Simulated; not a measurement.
Calculation log, GaN (P6_3mc) (phonons)

The sound run that this one varies used PBEsol, PAW on the program's default frozen-core files (fitted under PBE), scalar-relativistic.

This run repeats it with other settings: hamiltonian.pseudopotentials = {'kind': 'paw_fr'} (was {'kind': 'paw'}); magnetization = {'noncollinear': True, 'spin_orbit': True} (was left out).

Command:

```sh
dft run input.yaml --threads 1 --pin off --max-ram 3072MiB --backend cpu --events-out ev --progress --plain --runs-dir out
```

input.yaml:

```yaml
crystal:
  lattice:
    - [3.1984085579, 0.0, 0.0]
    - [-1.59920427895, 2.76990306283, 0.0]
    - [0.0, 0.0, 5.21120869118]
  atoms:
    - { symbol: Ga, position: [0.333333333333, 0.666666666667, -0.000831563955] }
    - { symbol: Ga, position: [0.666666666667, 0.333333333333, 0.499168436045] }
    - { symbol: "N", position: [0.333333333333, 0.666666666667, 0.375831563955] }
    - { symbol: "N", position: [0.666666666667, 0.333333333333, 0.875831563955] }
kpoints:
  mp_grid: { grid: [6, 6, 4] }
scf:
  occupations: { method: fixed }
hamiltonian:
  xc: pbesol
  pseudopotentials: { kind: paw_fr }
phonons:
  supercell: [1, 1, 1]
magnetization:
  noncollinear: true
  spin_orbit: true
```

Output:

```
Warning: RAYON_NUM_THREADS=1 ignored (pool sized by the plan → 1); use --threads N
Engine: dft, x86_64-unknown-linux-gnu
Pseudopotentials: kind: paw_fr
Pseudopotential: Ga, paw_fr, valence charge 13, recommended cutoff 420 eV (normal), Ga.paw#standard-fr
Pseudopotential: N, paw_fr, valence charge 5, recommended cutoff 420 eV (normal), N.paw#standard-fr
Functional definition: PBEsol
  exchange = pbesol_x
  correlation = pbesol_c
non-collinear run that drives no moment, with spin-orbit: no starting moment large enough to seed its density (crystal.atoms[].spin), no starting occupations that ask for one, no magnetisation constraint and no magnetic field, so ...
Crystal: 4 atoms, lattice volume = 46.168 Å³
Basis set: ecut = 420 eV, 917 PW (Γ), exchange–correlation on 48×48×72 points (8 copies of the dense FFT grid, shifted against one another)
Bands: 44, of which v1, the nominal top of the filled ones, is band 36 counted from 1 (35 counted from 0)
Symmetry: 12 space group operations + 12 with time reversal
k-points: 21 of 144 (time reversal used)
Projection manifold: j_resolved (fully-relativistic pseudo-atomic orbitals)
[... 89 lines left out ...]
E sigma→0 (E₀):  -8245.836187 eV
Fermi energy:    9.403474 eV
--- Per-component energies (eV) ---
  E_band       = -20.285882
  E_kinetic    = 492.349732
  E_local      = -3920.590910  (includes V_loc(G=0)·N_el)
  E_nonlocal   = 951.224307
  E_hartree    = 1799.424810
  E_xc         = -254.939822
  E_vxc        = -267.150697  (∫ρ·V_xc dr)
  E_paw        = -4152.661490  (= ΣΔE_a)
  E_vpaw       = -874.967964  (= ΣTr[D̂ρ^β])
  E_aug_tail   = 0.000069  (compensation charges beyond the density's cutoff)
  E_ewald      = -3162.430891
  E_core_change = 1.788009  (= ΣΔE_core)
  E_smearing   = -0.000000  (= −TS)
  E_closure    = 0.000000  (closes the sum)
  Σ components = -8245.836187   (vs F -8245.836187, Δ=0.00e0)
--- Forces (eV/Å), atoms counted from 1 ---
  atom   1  Ga     0.00000000     0.00000000     0.00007077
  atom   2  Ga     0.00000000    -0.00000000     0.00007077
  atom   3  N      0.00000000     0.00000000    -0.00007045
  atom   4  N     -0.00000000    -0.00000000    -0.00007045
  max |Σ_I F_I| component: 6.42e-7 eV/Å
--- Phonons: 4 displaced members + reference (amplitude 0.0025 Å, Σ member SCF iterations 30) ---
  symmetry images taken by strict's conditions (phonons.symmetry_images: auto; settled by no image being taken that strict refuses)
  ASR residual: 2.094e-4 → 0.000e0 eV/Å²; symmetrization residual: 1.942e-4 eV/Å²
  largest component of a force at the reference: 7.1e-5 eV/Å
  ASR residual per site (eV/Å²): 2.09e-4 2.09e-4 1.88e-4 1.88e-4
  Γ frequencies (cm⁻¹): 0.00 0.00 0.00 137.15 137.15 322.15 509.73 532.78 532.78 540.21 540.21 664.75
  density of states and harmonic sums: on the 22×22×12 q-mesh, interpolated from the force constants of a 1×1×1 supercell (no non-analytic term)
  largest difference from the sums on the solved wave vectors: F 3.28e-1 eV, S 5.87e-4 and C_V 2.58e-4 eV/K
```

The run converged.

**Changed settings**

A Kohn-Sham response run of a crystal whose listed input keys are changed from those of a sound run with the other settings (a changed key overrides); changes are against the sound run.

- Ending: converged
- Highest phonon change: 0 %
- Largest phonon shift: -0.1 cm⁻¹

Keep in mind: cell scaled away from its relaxed volume; frozen-core PAW files fitted under PBE, their cores solved anew for the functional of the run; zone-boundary modes aren't tested.

Cost: 76 s on 1 thread of Intel(R) Xeon(R) Platinum 8259CL CPU @ 2.50GHz (Skylake/Cascade Lake) (shared host), peak memory 0.57 GiB.
